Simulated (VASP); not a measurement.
# K2S (Fm-3m) in VASP: a series of runs, part 2 of 2

VASP 6.6.1. The steps go on from the part before.

## Step 3: Band structure, PBE0

The input, POSCAR:

```
K2S
1.0
    0.0000000000      3.7069394613      3.7069394613
    3.7069394613      0.0000000000      3.7069394613
    3.7069394613      3.7069394613      0.0000000000
K S
2 1
Direct
    0.2500000000      0.2500000000      0.2500000000
    0.7500000000      0.7500000000      0.7500000000
    0.0000000000      0.0000000000      0.0000000000
```

The input, INCAR.step1:

```
ALGO = Normal
EDIFF = 1E-5
ENCUT = 520
GGA = PE
ISIF = 2
ISMEAR = 0
KPAR = 4
LASPH = True
LCHARG = False
LREAL = False
LWAVE = True
NELM = 100
PREC = Accurate
SIGMA = 0.02
```

The input, INCAR.step2:

```
AEXX = 0.25
ALGO = Normal
EDIFF = 1E-7
ENCUT = 520
GGA = PE
HFRCUT = -1
ISIF = 2
ISMEAR = 0
ISTART = 1
KPAR = 4
LASPH = True
LCHARG = False
LHFCALC = True
LREAL = False
LWAVE = False
NELM = 100
PREC = Accurate
PRECFOCK = Fast
SIGMA = 0.02
```

The input, KPOINTS:

```
k-points
0
Gamma
  4 4 4
```

The input, KPOINTS_OPT:

```
path GXWKGLUWLK,UX
10
line-mode
reciprocal
 0.0000000000  0.0000000000  0.0000000000  G
 0.5000000000  0.0000000000  0.5000000000  X

 0.5000000000  0.0000000000  0.5000000000  X
 0.5000000000  0.2500000000  0.7500000000  W

 0.5000000000  0.2500000000  0.7500000000  W
 0.3750000000  0.3750000000  0.7500000000  K

 0.3750000000  0.3750000000  0.7500000000  K
 0.0000000000  0.0000000000  0.0000000000  G

 0.0000000000  0.0000000000  0.0000000000  G
 0.5000000000  0.5000000000  0.5000000000  L

 0.5000000000  0.5000000000  0.5000000000  L
 0.6250000000  0.2500000000  0.6250000000  U

 0.6250000000  0.2500000000  0.6250000000  U
 0.5000000000  0.2500000000  0.7500000000  W

 0.5000000000  0.2500000000  0.7500000000  W
 0.5000000000  0.5000000000  0.5000000000  L

 0.5000000000  0.5000000000  0.5000000000  L
 0.3750000000  0.3750000000  0.7500000000  K

 0.6250000000  0.2500000000  0.6250000000  U
 0.5000000000  0.0000000000  0.5000000000  X
```

Potentials or basis: VASP PAW PBE potentials, release 64 (K_sv, S).

The run is started by

```console
$ cat potpaw_PBE.64/K_sv/POTCAR potpaw_PBE.64/S/POTCAR > POTCAR
$ cp INCAR.step1 INCAR
$ mpirun -np 4 vasp_std > vasp.out
$ cp INCAR.step2 INCAR
$ mpirun -np 4 vasp_std > vasp.out
```

OUTCAR:

```text
AEXX = 0.25
   EDIFF = 1E-7
   ENCUT = 520
   GGA = PE
   ISIF = 2
   ISMEAR = 0
   ISTART = 1
   LASPH = True
   LHFCALC = True
   LREAL = False
   NELM = 100
   PREC = Accurate
   PRECFOCK = Fast

 ion  position               nearest neighbor table
   1  0.250  0.250  0.250-   3 3.21   3 3.21   3 3.21   3 3.21   2 3.71   2 3.71   2 3.71   2 3.71
                             2 3.71   2 3.71
   2  0.750  0.750  0.750-   3 3.21   3 3.21   3 3.21   3 3.21   1 3.71   1 3.71   1 3.71   1 3.71
                             1 3.71   1 3.71
[... 340 lines left out ...]

  FORCE on cell =-STRESS in cart. coord.  units (eV):
  Direction    XX          YY          ZZ          XY          YZ          ZX
  --------------------------------------------------------------------------------------
  -------------------------------------------------------------------------------------
  Total        0.0468586      0.0468586      0.0468586      0.0000000      0.0000000     -0.0000000
  in kB        0.7369255      0.7369255      0.7369255      0.0000000      0.0000000     -0.0000000
  external PRESSURE =       0.7369255 kB  Pullay stress =       0.0000000 kB

 VOLUME and BASIS-vectors are now :
 -----------------------------------------------------------------------------
  energy-cutoff  :      520.00
  volume of cell :      101.88
      direct lattice vectors                 reciprocal lattice vectors
     0.000000000  3.706939461  3.706939461    -0.134882160  0.134882160  0.134882160
     3.706939461  0.000000000  3.706939461     0.134882160 -0.134882160  0.134882160
     3.706939461  3.706939461  0.000000000     0.134882160  0.134882160 -0.134882160

 POSITION                                       TOTAL-FORCE (eV/Angst)
 -----------------------------------------------------------------------------------
      1.85347      1.85347      1.85347         0.000000      0.000000      0.000000
      5.56041      5.56041      5.56041        -0.000000     -0.000000      0.000000
      0.00000      0.00000      0.00000        -0.000000      0.000000     -0.000000
 -----------------------------------------------------------------------------------
    total drift:                               -0.000000     -0.000000     -0.000000

  FREE ENERGIE OF THE ION-ELECTRON SYSTEM (eV)
  ---------------------------------------------------
  free  energy   TOTEN  =       -11.7229174786 eV

  energy  without entropy=      -11.7229174786  energy(sigma->0) =      -11.72291748
```

It took 14 min on 4 MPI ranks of Intel Xeon Platinum 8488C (Sapphire Rapids), shared host; peak memory 0.29 GiB.

What came out:

```
Free energy             : -11.7229 eV
Pressure                : 0.1 GPa
Band gap on the k mesh  : 4.00 eV, indirect (least direct gap 4.18 eV)
Band gap along the path : 4.00 eV, indirect (least direct gap 4.18 eV)
```

Levels at the corners of the path, in eV from the valence-band top:
```
point  band 9  band 10  band 11  band 12  band 13  band 14  band 15  band 16
    Γ  -10.64    -0.18    -0.18    -0.18     4.00     7.46     7.46     9.51
    X  -10.36    -0.77     0.00     0.00     5.16     7.20     8.57     8.77
    X  -10.36    -0.77     0.00     0.00     5.16     7.20     8.57     8.77
    W  -10.35    -0.39    -0.39    -0.02     5.40     7.70     7.70     8.60
    W  -10.35    -0.39    -0.39    -0.02     5.40     7.70     7.70     8.60
    K  -10.36    -0.57    -0.22    -0.01     5.41     7.36     8.27     8.64
    K  -10.36    -0.57    -0.22    -0.01     5.41     7.36     8.25     8.64
    Γ  -10.64    -0.18    -0.18    -0.18     4.00     7.46     7.46     9.51
    Γ  -10.64    -0.18    -0.18    -0.18     4.00     7.46     7.46     9.51
    L  -10.41    -0.65    -0.06    -0.06     6.45     6.80     7.70     7.70
    L  -10.41    -0.65    -0.06    -0.06     6.45     6.80     7.70     7.70
    U  -10.36    -0.57    -0.22    -0.01     5.41     7.36     8.25     8.64
    U  -10.36    -0.57    -0.22    -0.01     5.41     7.36     8.25     8.65
    W  -10.35    -0.39    -0.39    -0.02     5.40     7.70     7.70     8.60
    W  -10.35    -0.39    -0.39    -0.02     5.40     7.70     7.70     8.60
    L  -10.41    -0.65    -0.06    -0.06     6.45     6.80     7.70     7.70
    L  -10.41    -0.65    -0.06    -0.06     6.45     6.80     7.70     7.70
    K  -10.36    -0.57    -0.22    -0.01     5.41     7.36     8.29     8.67
    U  -10.36    -0.57    -0.22    -0.01     5.41     7.36     8.25     8.64
    X  -10.36    -0.77     0.00     0.00     5.16     7.20     8.57     8.77
```

Caveat: the PAW data sets were made with another functional, which shifts forces and pressure a little.

## Step 4: Band structure, PW91

The input, run.py:

```python
from ase.calculators.vasp import Vasp
from ase.dft.bandgap import bandgap
from ase.io import read

atoms = read('POSCAR')
calc = Vasp(
    directory='calc',
    pp='PBE',
    setups='minimal',
    prec='Accurate',
    encut=500,
    ediff=1e-06,
    ismear=0,
    sigma=0.05,
    lreal=False,
    lasph=True,
    nelm=80,
    algo='Normal',
    isif=2,
    lwave=False,
    lcharg=True,
    gga='91',
    isym=1,
    kpts=[6, 6, 6],
    gamma=True,
)
atoms.calc = calc

print('energy (eV):', atoms.get_potential_energy())
print('free energy (eV):', atoms.get_potential_energy(force_consistent=True))
efermi = calc.get_fermi_level()
print('Fermi level (eV):', efermi)
path = atoms.cell.bandpath(npoints=60, eps=1e-4)
print('path:', path.path)
calc.set(kpts=path.kpts, reciprocal=True, icharg=11, isym=0, lcharg=False)
calc.calculate(atoms)
print('gap on the path (eV):', bandgap(calc, efermi=efermi)[0])
print('direct gap on the path (eV):', bandgap(calc, efermi=efermi, direct=True)[0])
```

POSCAR is that of step 3.

Potentials or basis: VASP PAW PBE potentials, release 64 (K_pv, S).

The run is started by

```console
$ python run.py
```

Run time: 66 s. Hardware: 1 thread of Intel Xeon Platinum 8559C (Emerald Rapids), shared host; peak memory 0.26 GiB.

It converged, with:

- Band gap along the path: 2.39 eV, indirect (least direct gap 2.58 eV)

Levels at the corners of the path, in eV from the Fermi level:
```tsv
point	band 8	band 9	band 10	band 11	band 12	band 13
Γ	-0.45	-0.45	-0.45	2.13	5.20	5.20
X	-1.00	-0.26	-0.26	3.27	5.03	6.34
W	-0.64	-0.64	-0.28	3.48	5.50	5.50
K	-0.81	-0.47	-0.27	3.49	5.19	6.04
Γ	-0.45	-0.45	-0.45	2.13	5.20	5.20
L	-0.88	-0.32	-0.32	4.47	4.76	5.57
U	-0.81	-0.47	-0.27	3.49	5.19	6.04
W	-0.64	-0.64	-0.28	3.48	5.50	5.50
L	-0.88	-0.32	-0.32	4.47	4.76	5.57
K	-0.81	-0.47	-0.27	3.49	5.19	6.04
U	-0.81	-0.47	-0.27	3.49	5.19	6.04
X	-1.00	-0.26	-0.26	3.27	5.03	6.34
```

Caveat: the log is that of the step along the path at fixed density, whose energy, stress, charges and moments have no meaning; the PAW data sets were made with another functional, which shifts forces and pressure a little.

## Step 5: Band structure, PBE+TS

run.py, as its differences from that of step 4:

```diff
@@ -2,17 +2,25 @@
 from ase.dft.bandgap import bandgap
-from ase.io import read
+from ase.spacegroup import crystal
 
-atoms = read('POSCAR')
+atoms = crystal(
+    ['K', 'S'],
+    basis=[[0.25, 0.75, 0.75], [0.0, 0.0, 0.0]],
+    spacegroup=225,
+    setting=1,
+    cellpar=[7.41387892, 7.41387892, 7.41387892, 90.0, 90.0, 90.0],
+    primitive_cell=True,
+)
 calc = Vasp(
     directory='calc',
+    xc='pbe',
     pp='PBE',
-    setups='minimal',
+    setups='recommended',
     prec='Accurate',
-    encut=500,
+    encut=520,
     ediff=1e-06,
     ismear=0,
-    sigma=0.05,
+    sigma=0.01,
     lreal=False,
     lasph=True,
-    nelm=80,
+    nelm=100,
     algo='Normal',
@@ -21,5 +29,5 @@
     lcharg=True,
-    gga='91',
+    ivdw=2,
     isym=1,
-    kpts=[6, 6, 6],
+    kpts=[3, 3, 3],
     gamma=True,
```

Potentials or basis: VASP PAW PBE potentials, release 64 (K_sv, S).

The run is started by

```console
$ python run.py
```

The log of the run:

```text
energy (eV): -14.26107219
free energy (eV): -14.26107219
Fermi level (eV): -0.31179109
path: GXWKGLUWLK,UX
gap on the path (eV): 2.3434999999999997
direct gap on the path (eV): 2.5035999999999996
```

OUTCAR:

```text
ENCUT = 520.000000
   EDIFF = 1.00e-06
   GGA = PE
   PREC = Accurate
   ICHARG = 11
   ISIF = 2
   ISMEAR = 0
   ISYM = 0
   NELM = 100
   IVDW = 2
   LASPH = .TRUE.
   LREAL = .FALSE.
  IVDW =   2

 ion  position               nearest neighbor table
[... 620 lines left out ...]
  Total      -3.87440    -4.07790    -4.69459     1.03194     0.07869     0.60560
  in kB     -60.93103   -64.13147   -73.82984    16.22893     1.23749     9.52405
  external pressure =      -66.30 kB  Pullay stress =        0.00 kB

 VOLUME and BASIS-vectors are now :
 -----------------------------------------------------------------------------
  energy-cutoff  :      520.00
  volume of cell :      101.88
      direct lattice vectors                 reciprocal lattice vectors
     0.000000000  3.706939460  3.706939460    -0.134882160  0.134882160  0.134882160
     3.706939460  0.000000000  3.706939460     0.134882160 -0.134882160  0.134882160
     3.706939460  3.706939460  0.000000000     0.134882160  0.134882160 -0.134882160

 POSITION                                       TOTAL-FORCE (eV/Angst)
 -----------------------------------------------------------------------------------
      1.85347      1.85347      1.85347         0.130696      0.176707      0.222383
      5.56041      5.56041      5.56041        -0.130697     -0.176705     -0.222382
      0.00000      0.00000      0.00000         0.000001     -0.000003     -0.000001
 -----------------------------------------------------------------------------------
    total drift:                                0.000001     -0.000000      0.000001

  FREE ENERGIE OF THE ION-ELECTRON SYSTEM (eV)
  ---------------------------------------------------
  free  energy   TOTEN  =       -14.2089095801 eV

  energy  without entropy=      -14.2089095801  energy(sigma->0) =      -14.20890958
```

INCAR:

```text
ENCUT = 520.000000
SIGMA = 0.010000
EDIFF = 1.00e-06
ALGO = Normal
GGA = PE
PREC = Accurate
ICHARG = 11
ISIF = 2
ISMEAR = 0
ISYM = 0
NELM = 100
IVDW = 2
LASPH = .TRUE.
LCHARG = .FALSE.
LWAVE = .FALSE.
LREAL = .FALSE.
```

Wall time 74 s (1 thread of Intel Xeon Platinum 8559C (Emerald Rapids), shared host); peak memory 0.28 GiB.

The run converged, but some of its settings lie outside the range that counts as converged (typed here: ISYM = 1; k = 3 × 3 × 3), so its numbers aren't taken as properties of the crystal.

Results:

* Band gap along the path: 2.34 eV, indirect (least direct gap 2.50 eV)
* Dispersion energy per atom: -1.609 eV

Caveat: the k mesh is coarse (spacing up to 0.49 Å⁻¹), so the values aren't converged; the log is that of the step along the path at fixed density, whose energy, stress, charges and moments have no meaning.

## Step 6: For comparison

An earlier run on the cell as given: functional PBE; potentials or basis VASP PAW PBE potentials, release 64 (K_sv, S); cutoff 520 eV; k mesh 6 × 6 × 6; occupations fermi-dirac, width 0.05 eV; no spin polarisation.

* Pressure: 0.4 GPa
* Band gap on the k mesh: 2.37 eV, indirect (least direct gap 2.56 eV)

## Step 7: Summary

```tsv
task	level	potentials or basis	k mesh	cutoff (eV)	smearing	ladder	grid for exact exchange (PRECFOCK)	exchange at q = 0	other keys	gap on the mesh (eV)	pressure (GPa)
band structure	HSE03	VASP PAW PBE potentials, release 64 (K_sv, S)	4 × 4 × 4	520	gaussian 0.02 eV	free	Fast	-	-	3.09	0.1
band structure	PBE0	VASP PAW PBE potentials, release 64 (K_sv, S)	4 × 4 × 4	520	gaussian 0.02 eV	free	Fast	truncated	-	4.00	0.1
band structure	PW91	VASP PAW PBE potentials, release 64 (K_pv, S)	6 × 6 × 6	500	gaussian 0.05 eV	-	-	-	ISYM = 1	-	-
single point	PBE	VASP PAW PBE potentials, release 64 (K_sv, S)	6 × 6 × 6	520	fermi-dirac 0.05 eV	-	-	-	-	2.37	0.4
```

Alike in all rows: no spin polarisation; cell as given.

Caveats: the PAW data sets were made with another functional, which shifts forces and pressure a little (some runs).

Total energies depend on the potentials used, so only differences within one code and one set of settings carry meaning.
